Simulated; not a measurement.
Crystal: SiO2.

```
Si O
1.0
    -4.47204    4.47204    2.61177
     4.47204   -4.47204    2.61177
     4.47204    4.47204   -2.61177
Si O
4 8
Direct
  0.82311 0.82311 0.64622
  0.17689 0.82311 0.00000
  0.82311 0.17689 0.00000
  0.17689 0.17689 0.35378
  0.00000 0.79145 0.79145
  0.20855 0.00000 0.20855
  0.79145 0.00000 0.79145
  0.00000 0.20855 0.20855
  0.00000 0.00000 0.50000
  0.50000 0.00000 0.00000
  0.00000 0.50000 0.00000
  0.50000 0.50000 0.50000
```

The cell comes from a database or a generator and needn't be the stable form of this composition.

Base run:

- Program: an electronic-structure code
- Functional: LDA
- Potentials or basis: all-electron LAPW, scalar-relativistic
- Cutoff: 519 eV (chosen from the basis error)
- Basis error allowed: 0.002 eV/atom
- k mesh: 6 × 6 × 6
- Occupations: fermi-dirac, width 0.05 eV
- Spin: no spin polarisation

Its results: band gap on the k mesh 5.33 eV, indirect (least direct gap 5.34 eV); pressure -1.2 GPa; largest force 0.052 eV/Å.

Problem. After a change of settings the same cell gave: band gap on the k mesh 6.08 eV, indirect (least direct gap 6.08 eV); pressure 0.1 GPa; largest force 0.028 eV/Å. Which change was it?
A. functional from LDA to r2SCAN
B. functional from LDA to PBEsol
C. functional from LDA to PBE; basis error allowed from 0.002 eV/atom to 0.001 eV/atom

Solution. A.

r2SCAN gives the wider gap, since meta-GGAs in the generalised Kohn-Sham scheme recover part of the derivative discontinuity.

Wall-clock times with 12 atoms in the input: LDA band structure, 45 s; PBEsol band structure, 47 s; r2SCAN band structure, 51 s; PBE single point, 1.7 min. They ran on 8 threads of Intel Xeon Platinum 8488C (Sapphire Rapids) or Intel Xeon at 2.5 GHz (Skylake/Cascade Lake). Each time covers all that its run computed. The hosts were shared, and the program was a development build.
